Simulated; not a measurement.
Input of a run:

The input input.yaml:

```yaml
crystal:
  lattice:
    - [0.0, 2.625, 2.625]
    - [2.625, 0.0, 2.625]
    - [2.625, 2.625, 0.0]
  atoms:
    - { symbol: Zr, position: [0.0, 0.0, 0.0] }
    - { symbol: S, position: [0.5, 0.5, 0.5] }
hamiltonian:
  xc: pbe
  pseudopotentials: { kind: paw }
kpoints:
  mp_grid: { grid: [9, 9, 9] }
scf:
  occupations: { method: gaussian, width: 0.018 }
output:
  forces: true
  stress: true
  eigenvalues: true
```

Potentials or basis: built-in PAW.

Launch:

```bash
$ dft run input.yaml --threads 2 --pin off --max-ram 5632MiB --backend cpu --events-out ev --progress --plain --runs-dir out
```

Task: What does it give for the pressure?

Result: -1.7 GPa.

Task: What does it give for the band gap on the k mesh?

Result: None (metal or under the smearing width).

Timing: a run of the PBE single point behind this (2 atoms in its input) took 0.92 s (wall time) on 2 threads of Arm Neoverse V1, with a peak memory of 0.3 GiB. The host was shared, so the time is rough. The program was a development build.
